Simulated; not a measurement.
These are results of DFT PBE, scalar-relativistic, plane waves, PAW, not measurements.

Cutoff 420 eV; k points 10×10×10 on the computed 4-atom cell (Γ-centred); Gaussian smearing, width 0.10 eV; no spin polarisation.

```yaml
crystal:
  lattice:
    - [0.00000, 3.15100, 3.15100]
    - [3.15100, 0.00000, 3.15100]
    - [3.15100, 3.15100, 0.00000]
  atoms:
    - { symbol: Li, position: [0.28570, 0.28570, 0.21430] }
    - { symbol: Li, position: [0.75000, 0.75000, 0.75000] }
    - { symbol: Li, position: [0.50000, 0.50000, 0.50000] }
    - { symbol: Au, position: [0.00000, 0.00000, 0.00000] }
```

Q: Is this geometry at equilibrium? Which atom feels the largest force?

A: It isn't. Atom 1 (Li) feels (0.00, 0.00, -0.61) eV/Å, 0.605 eV/Å in size.

Q: Give all forces and the stress.

A:
```tsv
atom	Fx	Fy	Fz
Li1	0.000	0.000	-0.605
Li2	0.000	0.000	0.137
Li3	0.000	0.000	0.211
Au4	0.000	0.000	0.257
```
Stress (GPa, compression positive):
```
0.34 0.13 0.00
0.13 0.34 0.00
0.00 0.00 0.07
```

Spin–orbit coupling is left out, which can shift energies with elements as heavy as these.

The PBE single point behind this (4 atoms in its input) took 26 s of wall time on one thread (processor not recorded). The command was `dft run input.yaml --threads 1 --pin off --max-ram 1331MiB --backend cpu --events-out ev --progress --plain --runs-dir out`. The program was a development build.
